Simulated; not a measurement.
Level of theory: DFT PBE, scalar-relativistic, plane waves, PAW. All cells share a 420 eV cutoff and Γ-centred k meshes spaced at most about 0.3 Å⁻¹ (2π included). No spin polarisation.

All energies are static (0 K, no zero-point motion).

Two forms of KMgF3 were relaxed alike.

1.

```cif
data_structure
_symmetry_space_group_name_H-M 'R-3m:H'
_symmetry_Int_Tables_number 166
_cell_length_a 5.8676
_cell_length_b 5.8676
_cell_length_c 22.1897
_cell_angle_alpha 90.000
_cell_angle_beta 90.000
_cell_angle_gamma 120.000
_cell_volume 661.61
loop_
_atom_site_label
_atom_site_type_symbol
_atom_site_symmetry_multiplicity
_atom_site_Wyckoff_symbol
_atom_site_fract_x
_atom_site_fract_y
_atom_site_fract_z
_atom_site_occupancy
K1 K 3 a 0.00000 0.00000 0.00000 1
K2 K 6 c 0.00000 0.00000 0.21045 1
Mg1 Mg 3 b 0.33333 0.66667 0.16667 1
Mg2 Mg 6 c 0.33333 0.66667 0.28766 1
F1 F 18 h 0.48277 0.96553 0.22479 1
F2 F 9 e 0.50000 0.00000 0.00000 1
```

2.

```cif
data_structure
_symmetry_space_group_name_H-M 'I4mm'
_symmetry_Int_Tables_number 107
_cell_length_a 3.9005
_cell_length_b 3.9005
_cell_length_c 13.5045
_cell_angle_alpha 90.000
_cell_angle_beta 90.000
_cell_angle_gamma 90.000
_cell_volume 205.45
loop_
_atom_site_label
_atom_site_type_symbol
_atom_site_symmetry_multiplicity
_atom_site_Wyckoff_symbol
_atom_site_fract_x
_atom_site_fract_y
_atom_site_fract_z
_atom_site_occupancy
K1 K 2 a 0.00000 0.00000 0.12748 1
Mg1 Mg 2 a 0.00000 0.00000 0.48457 1
F1 F 4 b 0.00000 0.50000 0.46942 1
F2 F 2 a 0.50000 0.50000 0.12972 1
```

Task: Which would you expect to be lower, and how large is the difference?

Result: Cell 1 is lower, by 105 meV/atom. Cell 1 has space group R-3m (No. 166), 14.7 Å³/atom and a gap of 6.47 eV on its mesh; cell 2 has space group I4mm (No. 107), 20.5 Å³/atom and a gap of 5.10 eV. Counting F atoms around K and Mg (those within 1.25 times the shortest such distance or 1.15 times the sum of covalent radii, 1.27 where that leaves under three), cell 1 has K 12, Mg 6 and cell 2 has K 8, Mg 5. Both come from invented guesses. The lowest form computed isn't among them: it has the cubic perovskite type, space group Pm-3m (No. 221), 13.3 Å³/atom, is reached from a cell as deposited in COD and lies 52 meV/atom below the best shown.

Weakly bound directions are ill-defined at this level, which has no dispersion term (I4mm), and this can change margins and order among such cells. Kohn–Sham gaps at this level usually fall short of measured ones. Cells relaxed within their symmetry can be saddle points. Some candidate types were left out of the draw beforehand, so a known form may be missing.
